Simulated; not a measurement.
## Eigenvalues along a path: ScAu2

```
Sc Au
1.0
    -1.30569    1.30569    3.23348
     1.30569   -1.30569    3.23348
     1.30569    1.30569   -3.23348
Sc Au
1 2
Direct
  0.00000 0.00000 0.00000
  0.66311 0.66311 0.00000
  0.33689 0.33689 0.00000
```

The base volume is that of a database entry, so it needn't be at zero pressure; the structure needn't be the stable phase, at rest or compressed.

All numbers are PBE results (scalar-relativistic) from the program, with a Γ-centred 14×14×14 k mesh, Fermi–Dirac smearing of 0.05 eV, no spin polarisation. Methods: LAPW: all electrons, basis error target 1 meV/atom.

This run: volume at 0.4 of the series' base cell.

Spin–orbit coupling is left out, which matters for the heavy atoms. The structure type is held throughout; the real material can change phase at far lower pressure.

Path points, in fractions of the reciprocal vectors: Γ (0.000, 0.000, 0.000), X (0.000, 0.000, 0.500), P (0.250, 0.250, 0.250), N (0.000, 0.500, 0.000), M (0.500, 0.500, -0.500), S (0.291, 0.709, -0.291), S0 (-0.291, 0.291, 0.291). The distance column jumps between branches of the path. Levels in eV from the Fermi level; bands 49 to 66, counted from the lowest band of the run. The gap is zero, the pressure 1022 GPa.

```
# k(1/Å) point b49 b50 b51 b52 b53 b54 b55 b56 b57 b58 b59 b60 b61 b62 b63 b64 b65 b66
0.000 Γ -17.68 -16.14 -13.63 -13.47 -12.18 -10.84 -10.84 -10.65 -8.70 -8.70 -5.68 -3.21 0.24 0.24 1.62 4.30 8.53 11.95
0.284 - -17.36 -15.61 -13.35 -13.23 -12.25 -11.63 -10.86 -10.22 -9.65 -8.49 -5.98 -2.81 0.21 1.04 1.41 4.88 9.69 12.33
0.567 - -16.46 -14.99 -14.15 -13.13 -12.21 -11.75 -10.88 -9.98 -9.69 -7.94 -5.59 -2.26 0.12 1.12 2.12 5.46 12.66 13.94
0.851 - -15.71 -15.17 -14.86 -14.33 -11.79 -10.97 -10.76 -9.08 -7.28 -7.22 -4.46 -1.85 -0.20 1.41 2.70 4.56 11.22 14.54
1.134 - -16.12 -15.49 -14.34 -14.03 -11.37 -10.03 -9.79 -8.57 -6.93 -4.11 -4.05 -2.01 -1.18 2.72 3.03 3.04 9.11 12.82
1.418 - -16.02 -15.49 -13.51 -12.97 -11.02 -8.85 -8.72 -8.33 -7.00 -5.41 -4.03 -3.02 -0.93 2.62 4.04 4.74 8.65 11.18
1.701 X -16.21 -14.90 -13.41 -11.11 -10.98 -10.13 -8.40 -7.18 -6.70 -6.07 -4.90 -4.69 0.01 2.70 4.71 5.98 8.64 10.32
1.782 - -16.13 -14.88 -13.44 -11.37 -10.80 -10.10 -8.43 -7.18 -6.70 -6.14 -4.86 -4.62 -0.13 2.71 4.84 5.98 8.77 10.17
1.863 - -15.91 -14.82 -13.54 -11.76 -10.62 -10.02 -8.51 -7.18 -6.70 -6.32 -4.77 -4.44 -0.48 2.72 5.18 5.98 9.17 9.77
1.944 - -15.56 -14.72 -13.68 -12.23 -10.49 -9.89 -8.65 -7.17 -6.71 -6.53 -4.68 -4.14 -0.97 2.74 5.67 5.98 9.26 9.79
2.025 - -15.11 -14.59 -13.86 -12.77 -10.40 -9.71 -8.84 -7.17 -6.72 -6.71 -4.61 -3.74 -1.54 2.75 5.98 6.24 8.68 10.57
2.106 - -14.56 -14.43 -14.05 -13.36 -10.34 -9.51 -9.05 -7.17 -6.84 -6.71 -4.56 -3.26 -2.14 2.75 5.98 6.84 8.08 11.42
2.187 P -14.25 -14.25 -14.01 -13.93 -10.32 -9.28 -9.28 -7.17 -6.88 -6.71 -4.55 -2.72 -2.72 2.75 5.98 7.46 7.46 12.18
2.388 - -14.48 -14.44 -13.93 -13.71 -11.17 -9.79 -8.50 -7.49 -6.99 -6.77 -4.25 -2.59 -2.49 2.90 5.22 7.67 7.84 12.36
2.588 - -14.91 -14.84 -13.81 -13.59 -12.34 -10.49 -8.42 -7.68 -7.26 -6.63 -3.42 -2.40 -2.28 2.97 4.28 7.97 8.07 12.67
2.789 - -15.70 -15.32 -13.64 -13.60 -13.40 -10.65 -8.96 -8.46 -6.80 -6.44 -2.61 -2.49 -1.58 2.05 4.34 7.70 7.83 11.21
2.989 - -16.70 -15.72 -14.46 -13.42 -13.16 -10.92 -9.28 -8.85 -7.10 -6.02 -2.99 -1.82 0.11 0.91 4.47 6.73 7.37 9.21
3.190 - -17.47 -15.92 -15.18 -13.10 -12.72 -11.52 -9.33 -8.85 -7.85 -5.32 -3.62 -0.81 0.00 2.00 4.40 5.49 7.03 7.33
3.390 N -17.74 -15.93 -15.49 -12.88 -12.50 -11.86 -9.22 -8.82 -8.32 -4.71 -4.14 -0.37 -0.29 3.32 4.33 4.60 6.32 6.92
3.606 - -17.51 -15.62 -15.51 -12.85 -12.55 -11.80 -9.53 -9.21 -7.96 -6.05 -4.60 -1.07 0.84 2.63 4.97 5.07 6.05 7.95
3.823 - -17.01 -15.45 -14.78 -12.79 -12.65 -11.98 -10.06 -9.21 -8.52 -7.87 -5.49 -1.38 0.51 1.68 4.96 6.25 7.52 10.02
4.039 - -16.90 -15.04 -13.57 -12.77 -12.77 -12.59 -10.51 -9.76 -9.25 -8.53 -6.12 -1.67 -0.38 1.32 3.77 6.46 9.99 12.41
4.255 - -17.23 -15.06 -13.19 -13.11 -12.49 -12.09 -11.38 -9.93 -9.20 -8.85 -6.22 -2.34 -0.39 1.28 2.35 5.66 10.29 12.90
4.471 - -17.56 -15.80 -13.39 -13.35 -12.38 -11.18 -11.15 -10.29 -8.91 -8.80 -5.93 -2.96 0.03 0.94 1.47 4.69 9.16 12.15
4.688 Γ -17.68 -16.14 -13.63 -13.47 -12.18 -10.84 -10.84 -10.65 -8.70 -8.70 -5.68 -3.21 0.24 0.24 1.62 4.30 8.53 11.95
4.850 - -17.82 -15.96 -13.42 -13.38 -12.73 -11.14 -11.14 -10.30 -8.49 -8.49 -5.84 -3.26 0.35 0.35 1.41 4.47 8.90 12.13
5.011 - -18.14 -15.61 -13.74 -13.27 -12.74 -11.73 -11.73 -9.64 -8.19 -8.19 -6.28 -3.41 0.75 0.75 0.83 4.93 9.63 12.60
5.173 - -18.49 -15.93 -14.09 -13.06 -12.32 -12.32 -11.89 -8.86 -8.07 -8.07 -6.85 -3.52 0.00 1.58 1.58 5.52 9.42 13.66
5.335 - -18.78 -16.94 -13.65 -12.81 -12.79 -12.79 -11.03 -8.16 -8.14 -8.14 -7.42 -3.33 -0.90 2.79 2.79 6.09 7.87 13.47
5.497 - -18.97 -17.74 -13.25 -13.08 -13.08 -12.60 -10.34 -8.26 -8.26 -7.86 -7.77 -2.71 -1.63 4.12 4.12 6.11 6.49 11.46
5.659 M -19.03 -18.03 -13.18 -13.18 -13.10 -12.51 -10.06 -8.31 -8.31 -8.02 -7.67 -2.29 -1.92 4.80 4.80 5.29 6.64 10.54
5.827 - -18.85 -17.94 -13.45 -13.44 -13.39 -12.80 -10.17 -7.92 -7.68 -7.64 -7.20 -2.40 -1.70 4.58 4.73 5.18 5.70 10.10
5.995 - -18.39 -17.65 -14.16 -14.05 -13.98 -13.40 -9.92 -7.04 -6.77 -6.53 -5.99 -2.69 -1.09 4.05 4.14 4.53 4.87 8.88
6.163 - -17.85 -17.07 -15.08 -14.65 -14.42 -14.03 -9.19 -6.03 -5.88 -5.48 -4.40 -3.07 -0.24 2.85 3.46 4.35 4.40 7.20
6.330 - -17.39 -16.32 -15.90 -15.08 -14.52 -14.40 -8.19 -5.44 -5.19 -5.02 -3.26 -2.66 0.46 2.25 3.00 3.72 4.34 5.58
6.498 - -17.05 -16.52 -15.75 -15.27 -14.83 -13.61 -7.32 -5.73 -5.25 -4.71 -3.01 -1.14 0.29 2.57 2.67 2.75 4.64 5.08
6.666 S -16.88 -16.79 -15.20 -15.19 -14.91 -12.37 -7.19 -6.58 -5.79 -4.63 -2.25 -1.91 0.56 1.95 2.49 3.52 5.25 5.81
7.714 S0 -16.88 -16.79 -15.20 -15.19 -14.91 -12.37 -7.19 -6.58 -5.79 -4.63 -2.25 -1.91 0.56 1.95 2.49 3.52 5.25 5.81
7.947 - -16.98 -16.38 -14.69 -14.65 -14.22 -10.76 -8.05 -8.05 -7.03 -5.06 -5.00 -1.12 0.58 1.52 3.36 5.12 6.19 7.84
8.180 - -16.79 -15.76 -13.99 -13.84 -13.26 -9.96 -9.49 -9.40 -8.25 -8.07 -5.57 -0.99 -0.45 1.42 6.28 6.31 6.39 10.33
8.413 - -16.70 -15.05 -13.06 -13.02 -12.82 -10.81 -10.79 -10.19 -9.53 -9.09 -6.06 -1.35 -0.96 1.25 5.25 6.46 9.73 12.41
8.647 - -17.01 -14.92 -13.19 -12.99 -11.95 -11.93 -11.32 -9.89 -9.73 -9.42 -6.24 -2.15 -0.62 1.26 3.20 5.72 10.67 12.71
8.880 - -17.48 -15.73 -13.39 -13.32 -12.27 -11.17 -11.13 -10.26 -9.08 -8.95 -5.97 -2.87 -0.06 1.17 1.47 4.74 9.27 12.15
9.113 Γ -17.68 -16.14 -13.63 -13.47 -12.18 -10.84 -10.84 -10.65 -8.70 -8.70 -5.68 -3.21 0.24 0.24 1.62 4.30 8.53 11.95
```

The run behind this (3 atoms in its input) took 4.1 min of wall time on one thread of Intel Xeon 6975P-C (Granite Rapids), with a peak memory of 2.1 GiB. The command was `dft run input.yaml --threads 1 --pin off --max-ram 3072MiB --backend cpu --events-out ev --progress --plain --runs-dir out`. The host was shared with other jobs. The program was a development build.
